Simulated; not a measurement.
## SiP2O7 and a variant

Base: a COD entry whose atoms were relaxed with PBE, the cell held.

```yaml
crystal:
  lattice:
    - [4.71580, 0.00000, 0.00000]
    - [-2.35790, 4.08400, 0.00000]
    - [0.00000, 0.00000, 11.91700]
  atoms:
    - { symbol: Si, position: [0.00000, 0.00000, 0.01040] }
    - { symbol: Si, position: [0.00000, 0.00000, 0.51040] }
    - { symbol: P, position: [0.66667, 0.33333, 0.39118] }
    - { symbol: P, position: [0.33333, 0.66667, 0.89118] }
    - { symbol: P, position: [0.66667, 0.33333, 0.12962] }
    - { symbol: P, position: [0.33333, 0.66667, 0.62962] }
    - { symbol: O, position: [0.94501, 0.27345, 0.09717] }
    - { symbol: O, position: [0.67155, 0.94501, 0.59717] }
    - { symbol: O, position: [0.72655, 0.67155, 0.09717] }
    - { symbol: O, position: [0.05499, 0.72655, 0.59717] }
    - { symbol: O, position: [0.32845, 0.05499, 0.09717] }
    - { symbol: O, position: [0.27345, 0.32845, 0.59717] }
    - { symbol: O, position: [0.66667, 0.33333, 0.26040] }
    - { symbol: O, position: [0.33333, 0.66667, 0.76040] }
    - { symbol: O, position: [0.94502, 0.27346, 0.42363] }
    - { symbol: O, position: [0.67155, 0.94502, 0.92363] }
    - { symbol: O, position: [0.72654, 0.67155, 0.42363] }
    - { symbol: O, position: [0.05498, 0.72654, 0.92363] }
    - { symbol: O, position: [0.32845, 0.05498, 0.42363] }
    - { symbol: O, position: [0.27346, 0.32845, 0.92363] }
```

Sites (sets of like atoms) are named by element and the number of their first atom in this list.

The numbers come from a DFT calculation (PBE, plane waves and PAW (field gradients read without the response of the frozen cores, which leaves them typically 4 to 6 % off), scalar-relativistic, 420 eV cutoff, Γ-centred 5×5×2 k-points, Fermi–Dirac smearing 0.02 eV).

Question: Variant: z stretched by 2 %, ions relaxed. What happens to the gradients (10²¹ V/m²)?

Answer: 

```csv
site,atoms,V_zz base,η base,V_zz variant,η variant
Si,"1, 2",0.23,0.00,0.078,0.00
P,"3, 4, 5, 6",4.14,0.00,4.28,0.00
O7,"7, 8, 9, 10, 11, …",12.47,0.30,12.71,0.28
O13,"13, 14",16.41,0.00,16.90,0.00
```

The largest change of V_zz is on O13, from 16.41 to 16.90. The whole tensor moves most on O7, by 0.97 along its most changed direction. In per cent, |V_zz| changes by +3 on P, +2 to +3 on O (all sites that start above 0.5).

For the base: At this cell the PBE pressure is 5 GPa (principal stresses up to 8 GPa in size), so with PBE the cell would grow if it were relaxed.

Cost: of two timed runs behind this (inputs of 20 atoms), the shorter took 20 s of wall time and the longer 54 s, on one thread of AMD EPYC 9R14 (Zen 4). Launch command: `dft run input.yaml --threads 1 --pin off --max-ram 3072MiB --backend cpu --events-out ev --progress --plain --runs-dir out`. The hosts were shared with other jobs. The program was a development build.
